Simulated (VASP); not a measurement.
# AgI, self-consistent run: which settings are enough?

AgI, P1 (no. 1), 4 atoms in the cell. PBE; PAW potentials I, Ag (PBE set). VASP 6.6.1. The atoms are moved at random off their ideal places.

Wanted: energy within 1 meV/atom; forces within 0.005 eV/Å; pressure within 0.1 GPa.

POSCAR:
```
AgI
1.0
    4.5900000000      0.0000000000      0.0000000000
   -2.2950000000      3.9750566034      0.0000000000
    0.0000000000      0.0000000000      7.5200000000
I Ag
2 2
Direct
    0.3325270000      0.6703460000      0.5000960000
    0.6638660000      0.3285730000      0.0023780000
    0.3342430000      0.6739910000      0.1269670000
    0.6677010000      0.3340500000      0.6317580000
```

## FFT grids and symmetry tolerance typed by hand

| FFT grids and symmetry tolerance typed by hand | Energy less reference (meV/atom) | Forces, largest deviation (eV/Å) | Pressure (GPa) | SCF iterations |
|---|---|---|---|---|
| default | 0.0 | 0.0000 | 1.79 | 16 |
| NGX, NGY, NGZ = 42, 42, 68 | 0.0 | 0.0002 | 1.79 | 16 |
| NGX, NGY, NGZ = 26, 26, 42 | 0.0 | 0.0004 | 1.79 | 16 |
| NGX, NGY, NGZ = 22, 22, 34 | 0.0 | 0.0006 | 1.80 | 16 |
| NGX, NGY, NGZ = 18, 18, 30 | -1.6 | 0.0061 | 1.84 | 16 |
| NGXF, NGYF, NGZF = 48, 48, 80 | 0.0 | 0.0003 | 1.80 | 16 |
| NGXF, NGYF, NGZF = 96, 96, 158 | 0.0 | 0.0002 | 1.79 | 16 |
| SYMPREC = 0.001 | 0.0 | 0.0000 | 1.79 | 16 |
| SYMPREC = 1e-08 | 0.0 | 0.0000 | 1.79 | 16 |
| EWALD_CUTOFF = 2.0 | -3244.7 | 1.7927 | -27.42 | 16 |
| EWALD_CUTOFF = 8.0 | 0.0 | 0.0000 | 1.79 | 16 |

Chosen: default.

## The input

INCAR:
```
PREC = Accurate
ENCUT = 450
EDIFF = 1E-7
ISMEAR = 0
SIGMA = 0.02
LREAL = False
LASPH = True
ALGO = Normal
NELM = 100
ISIF = 2
LWAVE = False
LCHARG = False
```

KPOINTS:
```
k-points
0
Gamma
  6 6 3
```

Commands:
```
cat potpaw_PBE.64/I/POTCAR potpaw_PBE.64/Ag/POTCAR > POTCAR
mpirun -np 1 vasp_std > vasp.out
```

The chosen input took VASP 6.6.1 47 s on 1 core (Intel Xeon 6975P-C (Granite Rapids)), a shared host.

## An input that fails: an FFT grid typed too coarse

It runs to its end, but against the unchanged starting input it is off by 27.4 meV/atom in the energy, 0.2597 eV/Å in the forces, 0.03 GPa in the pressure.

Changes against the starting input:
```
+ NGX = 12
+ NGY = 12
+ NGZ = 20
```
